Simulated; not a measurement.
**LaIn3 under changes of volume**

One of the cells (27.202 Å³/atom); the others are scaled copies at fixed shape and fractional positions:

```
La In
1.0
     4.77405    0.00000    0.00000
     0.00000    4.77405    0.00000
     0.00000    0.00000    4.77405
La In
1 3
Direct
  0.00000 0.00000 0.00000
  0.50000 0.50000 0.00000
  0.00000 0.50000 0.50000
  0.50000 0.00000 0.50000
```

The cell comes from a database or a generator and needn't be the stable form of this composition.

| Property | Result |
| --- | --- |
| Program | unnamed code |
| Functional | PBE |
| Potentials or basis | built-in PAW |
| Cutoff | 420 eV (not typed: the program's choice for these potentials) |
| k mesh | 6 × 6 × 6 |
| Occupations | fermi-dirac, width 0.05 eV |
| Spin | no spin polarisation |

```tsv
volume (Å³/atom)	energy over the lowest point (meV/atom)	pressure (GPa)
25.570	?	?
26.114	14.26	3.2
26.658	5.65	1.9
27.202	1.03	0.8
27.746	0.00	-0.2
28.290	2.20	-1.1
28.834	7.31	-1.9
```

Q: What does the run at 25.570 Å³/atom give?

A: Energy over the lowest point 27.36 meV/atom; pressure 4.6 GPa.

Worked out: A Birch-Murnaghan fit of order 3 (a polynomial in V^(-2/3)) to the other rows has its minimum at 27.64 Å³/atom with B0 = V·E''(V) = 49 GPa and B' = 4.3. It gives 27.31 meV/atom at 25.570 Å³/atom, against the run's 27.36, and -dE/dV = 4.5 GPa, against 4.6.

Energies are extrapolated to zero smearing.

Cost: 7 timed runs behind this (PBE single point; inputs of 4 atoms) took 1.4 to 1.7 s of wall time each (median 1.6 s), on 2 threads of AMD EPYC 7B13 (Zen 3). Launch command: `dft run input.yaml --threads 2 --pin off --max-ram 5120MiB --backend cpu --events-out ev --progress --plain --runs-dir out`. The hosts were shared with other jobs. The program was a development build.
